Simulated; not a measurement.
**TiRh: the effect of functional**

The system is TiRh.

```
Rh Ti
1.0
     2.98800    0.00000    0.00000
     0.00000    2.98800    0.00000
     0.00000    0.00000    3.35000
Rh Ti
1 1
Direct
  0.00000 0.00000 0.00000
  0.50000 0.50000 0.50000
```

Alike in all runs:

```yaml
Program: an electronic-structure code
Task: band structure
Potentials_or_basis: all-electron LAPW, scalar-relativistic
Basis_error_allowed: 0.001 eV/atom
k_mesh: 9 × 9 × 8
Occupations: fermi-dirac, width 0.05 eV
Spin: no spin polarisation
```

| functional | cutoff | pressure (GPa) |
| --- | --- | --- |
| PBE | 264 eV (chosen from the basis error) | ? |
| LDA | 263 eV (chosen from the basis error) | -11.9 |
| PBEsol | 263 eV (chosen from the basis error) | -6.7 |

Q: What does the run with functional PBE give?

A: Pressure 0.5 GPa.

Timing: 3 timed runs behind this (inputs of 2 atoms) took 25 to 29 s of wall time each, on one thread of Intel Xeon at 2.7 GHz. The hosts were shared with other jobs. The program was a development build.
